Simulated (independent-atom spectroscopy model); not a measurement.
Line intensities are computed for a thin foil, without absorption or detector efficiency. Only a fixed set of main lines is modelled (Kα, Kβ; from Sc Lℓ, Lη, Lα, Lβ1-4,6,15, Lγ1-3; from Gd Mα and Mβ, which are rough), and Siegbahn partners within 80 eV are merged at their weighted mean. Lines under 0.5 % are left out. Conditions: 80 keV beam, spectrum up to 20 keV.

Question: Which composition gives this spectrum?

| energy (keV) | relative intensity |
| --- | --- |
| 0.277 | 18.2 |
| 0.556 | 9.9 |
| 0.568 | 2.9 |
| 0.637 | 74.4 |
| 0.648 | 23.0 |
| 0.720 | 4.5 |
| 5.895 | 100.0 |
| 6.490 | 13.4 |

In this model the signal per atom, relative to the largest, is 0.456 for the peak at 0.277, 1.00 for the peak at 5.895.

A. Mn₅C₂
B. Mn₂₃C₆
C. Mn₃C₄
D. Mn₃C₂

Answer: A. Assignments: 0.277 C Kα1,2, 0.556 Mn Lℓ, 0.568 Mn Lη, 0.637 Mn Lα1,2, 0.648 Mn Lβ1, 0.720 Mn Lβ3,4, 5.895 Mn Kα1,2, 6.490 Mn Kβ1,3. Intensity over signal per atom gives C 18.2/0.456 ≈ 40, Mn 100.0/1.00 ≈ 100, in the ratio 2 : 5.
